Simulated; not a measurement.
Bi2Se3 (Paraguanajuatite):

```
CELL_PARAMETERS angstrom
2.07150 1.19598 9.54533
-2.07150 1.19598 9.54533
0.00000 -2.39196 9.54533
ATOMIC_POSITIONS crystal
Bi 0.59920 0.59920 0.59920
Bi 0.40080 0.40080 0.40080
Se 0.78830 0.78830 0.78830
Se 0.21170 0.21170 0.21170
Se 0.00000 0.00000 0.00000
```

```yaml
Program: an electronic-structure code
Task: relaxation of cell and atoms
Functional: exchange-only PBE
Potentials_or_basis: built-in PAW
Cutoff: "420 eV (not typed: the program's choice for these potentials)"
k_mesh: 8 × 8 × 8
Occupations: fermi-dirac, width 0.05 eV
Spin: no spin polarisation
```

At the start: volume 28.38 Å³/atom.

Q: How do energy, volume and symmetry change on relaxing?

A: It ends after 14 steps and the volume is 42.31 Å³/atom (+49.1 %); space group R-3m (No. 166, to 0.05 Å).

Step by step:
```csv
step,energy change (eV),largest force (eV/Å),volume (Å³)
1,0.0000,0.6201,141.89
2,-0.8807,0.4671,163.21
3,-1.0683,0.0500,175.84
4,-1.1340,0.0369,181.43
5,-1.1727,0.1383,188.45
6,-1.1781,0.0492,190.43
7,-1.1785,0.0019,190.95
8,-1.2030,0.0029,190.95
9,-1.2187,0.0062,197.98
10,-1.2256,0.0048,204.19
11,-1.2272,0.0088,209.21
12,-1.2273,0.0021,210.43
13,-1.2272,0.0025,211.57
14,-1.2302,0.0023,211.57
```

Final structure:
```yaml
crystal:
  lattice:
    - [2.22403, 1.28405, 12.34762]
    - [-2.22403, 1.28405, 12.34762]
    - [0.00000, -2.56809, 12.34762]
  atoms:
    - { symbol: Bi, position: [0.61068, 0.61068, 0.61068] }
    - { symbol: Bi, position: [0.38932, 0.38932, 0.38932] }
    - { symbol: Se, position: [0.76498, 0.76498, 0.76498] }
    - { symbol: Se, position: [0.23502, 0.23502, 0.23502] }
    - { symbol: Se, position: [0.00000, 0.00000, 0.00000] }
```

Caveat: the volume moved by over 15 %; the plane-wave basis is chosen anew once the cell has moved, so the energies of steps on either side of that aren't comparable; the volume moved by +49 % from the deposited cell, more than functionals usually miss; the PAW data sets come from PBE, with cores solved anew for the run's functional, which leaves a small shift of forces and pressure.

Run time: the run behind this (5 atoms in its input) needed 3.4 min (wall time) on 2 threads of Arm Neoverse V1, with a peak memory of 0.8 GiB. Launch command: `dft run input.yaml --threads 2 --pin off --max-ram 5120MiB --backend cpu --events-out ev --progress --plain --runs-dir out`. The host was shared, and the program was a development build.
